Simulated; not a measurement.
# Structures of SbAs: which is lowest?

Plane-wave DFT with scalar-relativistic PAW potentials, cutoff 420 eV, Γ-centred meshes chosen by cell and gap, Gaussian smearing with energies taken to zero width. Every cell was relaxed (cell and atoms) in a run of its own, within the symmetry of its start. Functional: PBEsol.

Relaxed structures (starts from databases or built by putting these elements on another compound's sites):
A. R3m, 2 atoms in the computed cell, a = 4.058 Å, c = 10.523 Å; sites (symmetry × multiplicity) Sb 3m × 3, As 3m × 3; start: database
B. Fm-3m, 2 atoms in the computed cell, a = 5.763 Å; sites (symmetry × multiplicity) Sb m-3m × 4, As m-3m × 4; start: database

Q: Rank them by energy. Could pressure change the order?

A:
| structure | group | E − E(lowest) (meV/atom) | V (Å³/atom) | gap on mesh (eV) |
| --- | --- | --- | --- | --- |
| A | R3m | 0.0 | 25.01 | 0.00 |
| B | Fm-3m | 41 | 23.93 | 0.00 |

A is lowest, 41 meV/atom under B. B is denser by 1.08 Å³/atom, so pressure favours it: ΔE/ΔV, with ΔE in eV and 1 eV/Å³ = 160.2 GPa, gives about 6 GPa for equal enthalpy if both cells were rigid, a rough figure since the two compress differently. Other structures may lie lower than all of these, and vibrations aren't counted.

Spin-orbit coupling is left out, which matters for the bands of heavy elements.

Time and hardware: of two timed runs behind this (PBEsol cell relaxation; inputs of 2 atoms), the shorter took 61 s of wall time and the longer 4.7 min, on one thread of Arm Neoverse V1 or Intel Xeon at 2.5 GHz (Skylake/Cascade Lake). The hosts were shared, and the program was a development build.
